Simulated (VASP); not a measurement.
# Fe2Si (P-3m1) in VASP: reference runs

Aim: a first look at Fe2Si with PBE, on the cell as given.

Program: VASP 6.6.1. These are calculated values, not measurements. Logs are shortened: lines on timing, memory, paths and dates and some standing lists are left out, and cuts for length are marked.

## (1) Starting point

The structure is trigonal, space group P-3m1 (No. 164). The conventional cell has a = 3.900 Å, b = 3.900 Å, c = 4.817 Å, α = 90.00°, β = 90.00°, γ = 120.00°. Around Fe (site symmetry -3m) lie 8 Fe at 2.41 to 2.73 Å and 6 Si at 2.41 Å. Around Fe (site symmetry -3m) lie 8 Fe at 2.41 Å and 6 Si at 2.73 Å. Around Fe (site symmetry 3m) lie 5 Si at 2.35 to 2.42 Å and 3 Fe at 2.41 Å. Around Si (site symmetry 3m) lie 8 Fe at 2.35 to 2.42 Å.

The cell comes from a database or a generator and needn't be the stable form of this composition.

## (2) Single point, PBE, collinear spin, ferromagnetic start

The input, INCAR:

```
SYSTEM = Fe2Si
PREC     = Accurate       ! precision mode
ENCUT    = 520            ! plane-wave cutoff, eV
EDIFF    = 1E-7           ! SCF threshold, eV
ISMEAR   = -1             ! smearing method
SIGMA    = 0.05           ! smearing width, eV
LREAL    = .False.        ! projectors in reciprocal space
LASPH    = .True.         ! aspherical terms in the spheres
NELM     = 120            ! most SCF steps
ALGO     = Normal         ! electronic algorithm
ISIF     = 2              ! what is computed and relaxed
LWAVE    = .False.        ! write WAVECAR
LCHARG   = .True.         ! write CHGCAR
ISPIN    = 2              ! spin polarisation
MAGMOM   = 3 3 3 3 0 0    ! initial moments
LORBIT   = 11             ! projections on sites
LMAXMIX  = 4              ! l up to which the mixer works
GGA      = PE             ! functional
LELF     = .True.         ! ELF
LVHAR    = .True.       
NBANDS   = 33             ! bands
```

The input, KPOINTS:

```
regular mesh
0
Gamma
  8 8 6
  0 0 0
```

The input, POSCAR:

```
Fe2Si
1.0
    3.8999392367      0.0000000000      0.0000000000
   -1.9499696184      3.3774464522      0.0000000000
    0.0000000000      0.0000000000      4.8174430800
Fe Si
4 2
Direct
    0.0000000000      0.0000000000      0.0000000000
    0.0000000000      0.0000000000      0.5000000000
    0.6666666667      0.3333333333      0.3209279000
    0.3333333333      0.6666666667      0.6790721000
    0.3333333333      0.6666666667      0.1811830400
    0.6666666667      0.3333333333      0.8188169600
```

Potentials or basis: VASP PAW PBE potentials, release 64 (Fe, Si).

Run with:

```
cat potpaw_PBE.64/Fe/POTCAR potpaw_PBE.64/Si/POTCAR > POTCAR
mpirun -np 1 vasp_std > vasp.out
```

OUTCAR:

```text
SYSTEM = Fe2Si
   PREC = Accurate
   ENCUT = 520
   EDIFF = 1E-7
   ISMEAR = -1
   LREAL = .False.
   LASPH = .True.
   NELM = 120
   ISIF = 2
   ISPIN = 2
   LORBIT = 11
   GGA = PE

 ion  position               nearest neighbor table
   1  0.000  0.000  0.000-   2 2.41   2 2.41   6 2.41   5 2.41   6 2.41   5 2.41   6 2.41   5 2.41
                             4 2.73   3 2.73   4 2.73   3 2.73   3 2.73   4 2.73
   2  0.000  0.000  0.500-   1 2.41   1 2.41   4 2.41   3 2.41   3 2.41   4 2.41   3 2.41   4 2.41
                             6 2.73   5 2.73   6 2.73   5 2.73   5 2.73   6 2.73
   3  0.667  0.333  0.321-   5 2.35   5 2.35   5 2.35   6 2.40   2 2.41   2 2.41   2 2.41   6 2.42
                             1 2.73   1 2.73   1 2.73   4 2.84   4 2.84   4 2.84
   4  0.333  0.667  0.679-   6 2.35   6 2.35   6 2.35   5 2.40   2 2.41   2 2.41   2 2.41   5 2.42
                             1 2.73   1 2.73   1 2.73   3 2.84   3 2.84   3 2.84
   5  0.333  0.667  0.181-   3 2.35   3 2.35   3 2.35   4 2.40   1 2.41   1 2.41   1 2.41   4 2.42
                             2 2.73   2 2.73   2 2.73   6 2.85   6 2.85   6 2.85
   6  0.667  0.333  0.819-   4 2.35   4 2.35   4 2.35   3 2.40   1 2.41   1 2.41   1 2.41   3 2.42
                             2 2.73   2 2.73   2 2.73   5 2.85   5 2.85   5 2.85

  LATTYP: Found a hexagonal cell.
 ALAT       =     3.8999392367
 C/A-ratio  =     1.2352610612

  Lattice vectors:

 A1 = (   3.8999392367,   0.0000000000,   0.0000000000)
 A2 = (  -1.9499696184,   3.3774464522,   0.0000000000)
 A3 = (   0.0000000000,   0.0000000000,   4.8174430800)

Analysis of symmetry for initial positions (statically):
=====================================================================
 Subroutine PRICEL returns:
 Original cell was already a primitive cell.

 Routine SETGRP: Setting up the symmetry group for a
 hexagonal supercell.

 Subroutine GETGRP returns: Found 12 space group operations
 (whereof 12 operations were pure point group operations)
 out of a pool of 24 trial point group operations.

The static configuration has the point symmetry D_3d.

Analysis of symmetry for dynamics (positions and initial velocities):
=====================================================================
 Subroutine PRICEL returns:
 Original cell was already a primitive cell.

 Routine SETGRP: Setting up the symmetry group for a
 hexagonal supercell.

 Subroutine GETGRP returns: Found 12 space group operations
 (whereof 12 operations were pure point group operations)
 out of a pool of 24 trial point group operations.

The dynamic configuration has the point symmetry D_3d.

Analysis of structural, dynamic, and magnetic symmetry:
=====================================================================
 Subroutine PRICEL returns:
 Original cell was already a primitive cell.

 Routine SETGRP: Setting up the symmetry group for a
 hexagonal supercell.

 Subroutine GETGRP returns: Found 12 space group operations
 (whereof 12 operations were pure point group operations)
 out of a pool of 24 trial point group operations.

The overall configuration has the point symmetry D_3d.

 Subroutine INISYM returns: Found 12 space group operations
 (whereof 12 operations are pure point group operations),
 and found     1 'primitive' translations

----------------------------------------------------------------------------------------

                                     Primitive cell

  volume of cell :      63.4546

  direct lattice vectors                    reciprocal lattice vectors
     3.899939237  0.000000000  0.000000000     0.256414251  0.148040837  0.000000000
    -1.949969618  3.377446452  0.000000000     0.000000000  0.296081674  0.000000000
     0.000000000  0.000000000  4.817443080     0.000000000  0.000000000  0.207578996

  length of vectors
     3.899939237  3.899939237  4.817443080     0.296081674  0.296081674  0.207578996

  position of ions in fractional coordinates (direct lattice)
     0.000000000  0.000000000  0.000000000
     0.000000000  0.000000000  0.500000000
     0.666666667  0.333333333  0.320927900
     0.333333333  0.666666667  0.679072100
     0.333333333  0.666666667  0.181183040
     0.666666667  0.333333333  0.818816960

  ion indices of the primitive-cell ions
[... 62 lines left out ...]
   number of dos      NEDOS =    301   number of ions     NIONS =      6
   total plane-waves  NPLWV =  32400
   dimension x,y,z NGX =    30 NGY =   30 NGZ =   36
   dimension x,y,z NGXF=    60 NGYF=   60 NGZF=   72
   ions per type =               4   2
   NGX,Y,Z   is equivalent  to a cutoff of  12.79, 12.79, 12.42 a.u.
   NGXF,Y,Z  is equivalent  to a cutoff of  25.58, 25.58, 24.85 a.u.
 SYSTEM =  Fe2Si
   PREC   = accura    normal or accurate (medium, high low for compatibility)
   ISTART =      0    job   : 0-new  1-cont  2-samecut
   ICHARG =      2    charge: 1-file 2-atom 10-const
   ISPIN  =      2    spin polarized calculation?
   LNONCOLLINEAR =      F non collinear calculations
   LSORBIT =      F    spin-orbit coupling
   LASPH  =      T    aspherical Exc in radial PAW
   ENCUT  =  520.0 eV  38.22 Ry    6.18 a.u.   7.25  7.25  8.96*2*pi/ulx,y,z
   NELM   =    120;   NELMIN=  2; NELMDL= -5     # of ELM steps
   EDIFF  = 0.1E-06   stopping-criterion for ELM
   LREAL  =      F    real-space projection
   EDIFFG = 0.1E-05   stopping-criterion for IOM
   NSW    =      0    number of steps for IOM
   IBRION =     -1    ionic relax: 0-MD 1-quasi-New 2-CG
   NFREE  =      0    steps in history (QN), initial steepest desc. (CG)
   ISIF   =      2    stress and relaxation
   ISYM   =      2    0-nonsym 1-usesym 2-fastsym
   POTIM  = 0.5000    time-step for ionic-motion
   TEBEG  =    0.0;   TEEND  =   0.0 temperature during run
   PSTRESS=    0.0 pullay stress
   NELECT =      40.0000    total number of electrons
   NUPDOWN=      -1.0000    fix difference up-down
   EMIN   =  10.00;   EMAX   =-10.00  energy-range for DOS
   EFERMI =   0.00;   METHOD = LEGACY
   ISMEAR =    -1;   SIGMA  =   0.05  broadening in eV -4-tet -1-fermi 0-gaus
   EFERMI_NEDOS =   21; number of points for ismear=-14 and -15
   IALGO  =     38    algorithm
   IMIX   =      4    mixing-type and parameters
     AMIX     =   0.40;   BMIX     =  1.00
     AMIX_MAG =   1.60;   BMIX_MAG =  1.00
  volume/ion in A,a.u.               =      10.58        71.37
  Fermi-wavevector in a.u.,A,eV,Ry     =   1.403699  2.652606 26.808507  1.970370
  Thomas-Fermi vector in A             =   2.526334
   LORBIT       =     11    0 simple, 1 ext, 2 COOP (PROOUT), +10 PAW based schemes
   GGA     = PE    functional components
   LHFCALC =     F    Hartree Fock is set to
   AEXX    =    0.0000 exact exchange contribution
   IVDW    =     0    specifies the selected vdW correction
   LEPSILON=     F    determine dielectric tensor
   LRPA    =     F    only Hartree local field effects (RPA)
 spin polarized calculation
  energy-cutoff  :      520.00
  volume of cell :       63.45
 maximum number of plane-waves:      1728
 NGX is ok and might be reduce to    30
   NGX = 15   NGY = 15   NGZ = 17

 number of electron      40.0000000 magnetization      12.0000000

 number of electron      40.0000008 magnetization       4.0483938

 Free energy of the ion-electron system (eV)
  ---------------------------------------------------
  ext. energy  EPLUGINS =         0.00000000
  ---------------------------------------------------
  free energy    TOTEN  =       -46.12753558 eV

  energy without entropy =      -46.09863738  energy(sigma->0) =      -46.11308648

 E-fermi :   9.3112     XC(G=0): -13.1861

 val. band max:        9.3098520721   @ k =  -0.1250   0.5000   0.3333
 cond. band min:       9.3112564855   @ k =   0.5000   0.0000   0.5000
 fundamental gap:      0.0014044134
 Fermi energy:         9.3111951428

 spin component 1

 k-point     1 :       0.0000    0.0000    0.0000
  band No.  band energies     occupation
      1      -3.3549      1.00000
      2       1.6463      1.00000
      3       2.9282      1.00000
      4       3.9362      1.00000
      5       3.9362      1.00000
      6       5.2374      1.00000
[... 829 lines left out ...]
     31      15.9758      0.00000
     32      18.2118      0.00000

 [... further k-points ...]

 spin component 2

 k-point     1 :       0.0000    0.0000    0.0000
  band No.  band energies     occupation
      1      -3.3597      1.00000
      2       1.6814      1.00000
      3       3.0412      1.00000
      4       4.5688      1.00000
      5       4.5688      1.00000
      6       5.9253      1.00000
[... 829 lines left out ...]
     31      16.2950      0.00000
     32      18.4068      0.00000

 [... further k-points ...]

 [bands above 32 left out]

------------------------ aborting loop because EDIFF is reached ----------------------------------------

  FORCE on cell =-STRESS in cart. coord.  units (eV):
  Direction    XX          YY          ZZ          XY          YZ          ZX
  --------------------------------------------------------------------------------------
  -------------------------------------------------------------------------------------
  Total        1.8757002      1.8757002      1.3847143     -0.0000000      0.0000000      0.0000000
  in kB       47.3599358     47.3599358     34.9629337     -0.0000000      0.0000000      0.0000000
  external PRESSURE =      43.2276018 kB  Pullay stress =       0.0000000 kB

 VOLUME and BASIS-vectors are now :
 -----------------------------------------------------------------------------
  energy-cutoff  :      520.00
  volume of cell :       63.45
      direct lattice vectors                 reciprocal lattice vectors
     3.899939237  0.000000000  0.000000000     0.256414251  0.148040837  0.000000000
    -1.949969618  3.377446452  0.000000000     0.000000000  0.296081674  0.000000000
     0.000000000  0.000000000  4.817443080     0.000000000  0.000000000  0.207578996

 POSITION                                       TOTAL-FORCE (eV/Angst)
 -----------------------------------------------------------------------------------
      0.00000      0.00000      0.00000         0.000000      0.000000     -0.000000
      0.00000      0.00000      2.40872         0.000000      0.000000     -0.000000
      1.94997      1.12582      1.54605        -0.000000      0.000000      0.074919
     -0.00000      2.25163      3.27139         0.000000     -0.000000     -0.074919
     -0.00000      2.25163      0.87284        -0.000000      0.000000     -0.054504
      1.94997      1.12582      3.94460         0.000000      0.000000      0.054504
 -----------------------------------------------------------------------------------
    total drift:                               -0.000000      0.000000      0.000000

  FREE ENERGIE OF THE ION-ELECTRON SYSTEM (eV)
  ---------------------------------------------------
  free  energy   TOTEN  =       -46.1275355836 eV

  energy  without entropy=      -46.0986373750  energy(sigma->0) =      -46.11308648

 total charge

# of ion       s       p       d       tot
------------------------------------------
    1        0.441   0.619   6.559   7.619
    2        0.487   0.620   6.250   7.357
    3        0.459   0.627   6.564   7.650
    4        0.459   0.627   6.564   7.650
    5        0.715   0.908   0.000   1.622
    6        0.715   0.908   0.000   1.622
--------------------------------------------------
tot          3.274   4.309  25.937  33.520

 magnetization (x)

# of ion       s       p       d       tot
------------------------------------------
    1       -0.011  -0.033   0.184   0.141
    2        0.008   0.001   2.538   2.547
    3       -0.005  -0.015   0.736   0.717
    4       -0.005  -0.015   0.736   0.717
    5        0.001  -0.023   0.000  -0.021
    6        0.001  -0.023   0.000  -0.021
--------------------------------------------------
tot         -0.009  -0.106   4.194   4.079
```

Run time: 3.6 min. Hardware: 1 thread of Intel Xeon Platinum 8488C (Sapphire Rapids), shared host; peak memory 0.29 GiB.

Results:

```
Free energy                                           : -46.1275 eV
Pressure                                              : 4.3 GPa
Largest force                                         : 0.075 eV/Å
Band gap on the k mesh                                : none (metal or under the smearing width)
Net moment                                            : 4.05 μB per cell
Site moments                                          : Fe +0.14, +2.55, +0.72; Si -0.02 μB
Valence electrons inside the program's atomic spheres : Fe 7.62, 7.36, 7.65; Si 1.62
```

Forces on the atoms (eV/Å):
```
Fe   0.000  0.000  0.000
Fe   0.000  0.000  0.000
Fe   0.000  0.000  0.075
Fe   0.000  0.000 -0.075
Si   0.000  0.000 -0.055
Si   0.000  0.000  0.055
```
